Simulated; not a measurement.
ScSiAu: reading a single point

```yaml
crystal:
  lattice:
    - [4.18619, 0.00000, 0.00000]
    - [-2.09310, 3.62535, 0.00000]
    - [0.00000, 0.00000, 6.76132]
  atoms:
    - { symbol: Sc, position: [0.00000, 0.00000, 0.50000] }
    - { symbol: Au, position: [0.66670, 0.33330, 0.21580] }
    - { symbol: Au, position: [0.66660, 0.33330, 0.78420] }
    - { symbol: Sc, position: [0.00000, 0.00000, 0.00000] }
    - { symbol: Si, position: [0.33330, 0.66670, 0.29700] }
    - { symbol: Si, position: [0.33340, 0.66670, 0.70300] }
```

Single point with PBE, no spin polarisation. Cutoff 420 eV, PAW datasets, 7×7×4 Γ-centred k mesh, methfessel-paxton filling (width 0.228 eV).

Is there a gap?

It is a metal, with about 1.7 states/eV a cell as the mean within 0.25 eV of the Fermi level, mostly Sc d (71 %) and Si p (13 %).

Is it stable against the elements?

-0.74 eV an atom against the elements' usual phases (free molecules for gases, crystals otherwise, with no correction for O₂ or N₂), so it is bound against them; other compounds may still compete. Relaxing would lower it.

Which element gives electrons and which takes them?

Bader charges in e: Sc +1.47 to +1.58, Si -0.06, Au -1.46. In the mean Sc gives up most and Au takes most.

Where is the largest force?

The largest is on Si5 (and as large on other atoms): 0.10 eV/Å, components (0.00, 0.00, -0.10). It makes 77° with the line to a nearest neighbour, Au2 at 2.48 Å.

Origin: a database entry at a rescaled volume. Caveats: wide smearing.

Time and hardware: the run behind this (6 atoms in its input) took 62 s of wall time on one thread (processor not recorded). The program was a development build.
